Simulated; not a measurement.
How well defined is a computed U? ThB2Pt2C by linear response

```yaml
crystal:
  lattice:
    - [-1.91916, 1.91916, 5.47031]
    - [1.91916, -1.91916, 5.47031]
    - [1.91916, 1.91916, -5.47031]
  atoms:
    - { symbol: B, position: [0.63635, 0.63635, 0.00000] }
    - { symbol: B, position: [0.36365, 0.36365, 0.00000] }
    - { symbol: C, position: [0.50000, 0.50000, 0.00000] }
    - { symbol: Pt, position: [0.25000, 0.75000, 0.50000] }
    - { symbol: Pt, position: [0.75000, 0.25000, 0.50000] }
    - { symbol: Th, position: [0.00000, 0.00000, 0.00000] }
```

Plane waves and PAW, scalar-relativistic (no spin–orbit coupling), 10×10×10 k-mesh, space group I4/mmm; spin: none. U acts on the Th 5f shell and is computed by perturbation theory on the q mesh given, once or until it repeats.

Which U does each protocol give?


```csv
functional,mode,start,q mesh,projectors,cutoff (eV),U (eV),occupation in the last response cycle,gap with U
PBE,one shot,U = 0,2×2×2,all electron orthogonalised atomic,420,Th 5f: 2.35,0.64,zero (metallic on this mesh)
PBE,self-consistent,U = 0,2×2×2,all electron orthogonalised atomic,420,Th 5f: 2.12,0.50,zero (metallic on this mesh)
PBE,one shot,U = 0,1×1×1,all electron orthogonalised atomic,420,Th 5f: 2.36,0.64,zero (metallic on this mesh)
PBEsol,one shot,U = 0,2×2×2,all electron orthogonalised atomic,420,Th 5f: 2.34,0.64,zero (metallic on this mesh)
PBE,one shot,U = 0,2×2×2,atomic,420,Th 5f: 1.40,1.21,zero (metallic on this mesh)
```

U is the difference of the inverse responses of the shell's occupation to a shift of its level, χ0⁻¹ − χ⁻¹. For the run that gives 1.40 eV: 1/(-0.4574) − 1/(-0.279) = -2.19 + 3.58 = 1.39 eV (rounding, and the run's inverting the responses of all sites together, shift the last digit). χ0 is the response at fixed potentials; the self-consistent χ is smaller in size, because the electrons' repulsion opposes the change. With all else alike, changing the q mesh from 2×2×2 to 1×1×1 moves U by +0.01 eV; changing the projectors from all electron orthogonalised atomic to atomic moves U by -0.95 eV; changing the functional from PBE to PBEsol moves U by -0.01 eV; changing the mode from one shot to self-consistent moves U by -0.23 eV. The values for Th 5f spread over 1.0 eV, so a U holds for its own projectors and protocol alone.

Caveats: filled bands differ between k-points; its cell was relaxed in this study with PBE, without a dispersion term; the structure was taken from the Materials Project database, whose cells are computed, and wasn't matched to a measured crystal.

The choice of projector matters far more here than the q mesh or the change between two closely related gradient-corrected functionals. Thorium in this compound is close to tetravalent, with a formally empty 5f shell, so the computed occupation mostly reflects covalent mixing with Pt, B and C states rather than localised f electrons. Plain atomic projectors overlap the neighbouring orbitals and probably count part of their density as 5f, which would explain why the occupation rises from 0.64 to 1.21 while U falls to 1.40 eV. The weak dependence on q mesh suggests that metallic screening keeps the response largely local.

Self-consistency lowers the occupation to 0.50, as expected when U pushes a mostly empty shell upwards and weakens its mixing with the occupied bands. The metallic state persists, which is reasonable if the conducting states derive mainly from Pt d, Th 6d and B–C p orbitals. These results don't establish that a 5f correction improves the description of bonding or of the Fermi surface.

Run times: 5 timed runs behind this (inputs of 6 atoms) needed 23 s to 4.8 min of wall time each (median 76 s), on 8 threads of Arm Neoverse V2. Launch command: `dft run input.yaml --threads 8 --pin off --max-ram 12288MiB --backend cpu --events-out ev --progress --plain --runs-dir out`. The hosts were shared, and the program was a development build.
